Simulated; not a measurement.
## How many states can DFT+U reach in GdSF (P4/nmm)?

All numbers are calculated (PBE+U, U_eff = 7.0 eV (Dudarev form) on Gd f, fully localised double counting, scalar-relativistic datasets, 420 eV, PAW set soft_2, 5×5×3 mesh, Gaussian smearing of 0.05 eV) with a plane-wave PAW code.

```xyz
6
Lattice="3.8297 0.0000 0.0000 0.0000 3.8297 0.0000 0.0000 0.0000 6.8529" Properties=species:S:1:pos:R:3 pbc="T T T"
Gd    1.9149    0.0000    1.5727
Gd    0.0000    1.9149    5.2802
S     1.9149    0.0000    4.4201
S     0.0000    1.9149    2.4328
F     0.0000    0.0000    0.0000
F     1.9149    1.9149    0.0000
```

The structure is that of a cell as deposited in COD, unrelaxed.

Cell and atoms stay fixed, and the cell was started in 7 ways, without spin–orbit coupling. The starts were built for 7 f electrons on Gd, a formal count that the converged states needn't keep. Starting moments of the plain starts: Gd1 7.00; Gd2 -7.00 μB (atoms counted from 1).

Energies count from the lowest free state found; constrained states (a lock kept on the moments, or spin off) can lie above or below free ones. A natural orbital (eigenvector of a shell's occupation matrix) is counted as filled above 0.75 (0.9 in a metal) and as partly filled from 0.35 up to that; ↑ and ↓ are the spin channels.

| state | reached from | ΔE (meV/atom) | gap (eV) | P (GPa) | cell spin moment (μB) | site spin moments (μB) | shell filling | Hubbard energy (eV/cell) | flags |
| --- | --- | --- | --- | --- | --- | --- | --- | --- | --- |
| 1 | from atoms, default search; from atoms, symmetry kept, no search; random orbitals: random mixtures, one electron more (draw 7); 2 more | 0.0 | 1.26 | 2.8 | 0.00 | Gd 6.93, -6.93 | Gd 7↑ 0↓, 7.03 e; Gd 0↑ 7↓, 7.03 e | 0.24 | – |
| 2 | random orbitals: pairs of harmonics, lower spin (6+1 electrons) (draw 8) | 974.7 | 1.10 | 2.5 | 0.00 | Gd 4.96, -4.96 | Gd 6↑ 1↓, 7.05 e; Gd 1↑ 6↓, 7.05 e | 0.36 | occupations loosely converged |
| 3 | random orbitals: single harmonics, lower spin (6+1, 5+2 electrons) (draw 4) | 1665.1 | metal | 3.0 | 2.06 | Gd 5.10, -2.99; S -0.07 | Gd 6↑ 1↓, 7.19 e; Gd 2↑ 5↓, 7.06 e | 0.85 | occupations loosely converged |

The lowest free state (state 1) has a gap of 1.26 eV. Its natural occupations are Gd1 spin up: 1.00 1.00 1.00 1.00 1.00 1.00 1.00; Gd1 spin down: 0.00 0.00 0.00 0.00 0.01 0.01 0.01; Gd2 spin up: 0.00 0.00 0.00 0.00 0.01 0.01 0.01; Gd2 spin down: 1.00 1.00 1.00 1.00 1.00 1.00 1.00.

State 2 lies 974.7 meV/atom higher, or 5.85 eV per cell. It has a gap of 1.10 eV; natural occupations Gd1 spin up: 0.02 1.00 1.00 1.00 1.00 1.00 1.00; Gd1 spin down: 0.00 0.00 0.01 0.01 0.01 0.01 1.00; Gd2 spin up: 0.00 0.00 0.01 0.01 0.01 0.01 1.00; Gd2 spin down: 0.02 1.00 1.00 1.00 1.00 1.00 1.00. On Gd1, N↑ − N↓ is 4.99 in size in state 2 against 6.97 in state 1: with fewer parallel spins, state 2 lacks part of the exchange energy behind Hund's first rule. With J = 0 the Hubbard energy is (U/2) Σ λ(1 − λ), a penalty on fractional natural occupations. The sums Σ λ(1 − λ) over the cell's shells are 0.07 for state 1 and 0.10 for state 2, which at U/2 = 3.50 eV give 0.24 and 0.36 eV per cell. The two differ by 0.12 eV, within U times the program's tolerance on the occupations (0.02), so the Hubbard term itself makes little of the difference of 5.85 eV per cell, though U shapes both states.

State 3 lies 1665.1 meV/atom higher, or 9.99 eV per cell. It has no gap on the mesh (a metal); natural occupations Gd1 spin up: 0.17 1.00 1.00 1.00 1.00 1.00 1.00; Gd1 spin down: 0.00 0.00 0.00 0.00 0.01 0.01 1.00; Gd2 spin up: 0.00 0.00 0.01 0.01 0.01 1.00 1.00; Gd2 spin down: 0.01 0.03 1.00 1.00 1.00 1.00 1.00. On Gd2, N↑ − N↓ is 3.01 in size in state 3 against 6.97 in state 1: with fewer parallel spins, state 3 lacks part of the exchange energy behind Hund's first rule. Its Hubbard energy is 0.85 eV per cell, against 0.24 eV in state 1. Of the difference of 9.99 eV per cell, the Hubbard term gives 0.61 eV and all other terms 9.38 eV, so the Hubbard term itself makes little of it, though U shapes both states.

Every start opposed the Gd moments, so their parallel order wasn't tried.

Opposed moments on the two ions of this cell turn none of the 4 nearest magnetic neighbours at 3.83 Å against each other, so an order that turns all of them can't form here.

In the lowest free state the fixed cell carries a pressure of 2.8 GPa (the cell is smaller than this level of theory would relax to) and forces up to 0.11 eV/Å; relaxing would change energies and could change the order of close states.

Other starts might reach a lower state still. For metallic states the mesh is coarse, so energy differences carry some meV/atom. Spin–orbit coupling is left out, although for these shells it is strong enough to reorder states. The value of U was drawn from a range and not derived for this compound; another value can change gaps, moments and the order of states. Gaps are Kohn–Sham gaps over the k-mesh alone and may be smaller between its points.

Time and hardware: 11 timed runs behind this (inputs of 6 atoms) needed 3.8 s to 2.3 min of wall time each (median 4.6 s), on 4 threads of Intel Xeon Platinum 8581C (Emerald Rapids). Launch command: `dft run input.yaml --threads 4 --pin off --max-ram 6144MiB --backend cpu --events-out ev --progress --plain --runs-dir out`. The hosts were shared with other jobs. The program was a development build.
